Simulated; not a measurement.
Set up this calculation, as the native input.

```yaml
Task: single point
Functional: RPBE
Potentials_or_basis: all-electron LAPW, scalar-relativistic
Cutoff: 227 eV (chosen from the basis error)
Basis_error_allowed: 0.002 eV/atom
k_mesh: 10 × 10 × 10
Occupations: gaussian, width 0.02 eV
Spin: no spin polarisation
```

Crystal: ZrH2.

```
Zr H
1.0
     0.00000    2.40923    2.40923
     2.40923    0.00000    2.40923
     2.40923    2.40923    0.00000
Zr H
1 2
Cartesian
  0.0000 0.0000 0.0000
  1.2046 1.2046 1.2046
  3.6138 3.6138 3.6138
```

The cell is a database's computed one.

These files were run (other wordings do the same):

input.yaml

```yaml
crystal:
  lattice:
    - [0.0, 2.409225, 2.409225]
    - [2.409225, 0.0, 2.409225]
    - [2.409225, 2.409225, 0.0]
  atoms:
    - { symbol: Zr, position: [0.0, 0.0, 0.0] }
    - { symbol: H, position: [0.25, 0.25, 0.25] }
    - { symbol: H, position: [0.75, 0.75, 0.75] }
kpoints:
  mp_grid: { grid: [10, 10, 10] }
scf:
  occupations: { method: gaussian, width: 0.02 }
hamiltonian:
  xc: rpbe
  pseudopotentials: { kind: all_electron, lapw: { basis_error: 0.002 } }
output:
  forces: true
  stress: true
  eigenvalues: true
```

Potentials or basis: all-electron LAPW, scalar-relativistic.

Run with:

```sh
$ dft run input.yaml --threads 2 --pin off --max-ram 6144MiB --backend cpu --events-out ev --progress --plain --runs-dir out
```

It gave:

```
Pressure               : 1.3 GPa
Band gap on the k mesh : none (metal or under the smearing width)
```

Run time: 2.9 s on 2 threads of Arm Neoverse V2 (shared host), peak memory 0.27 GiB.
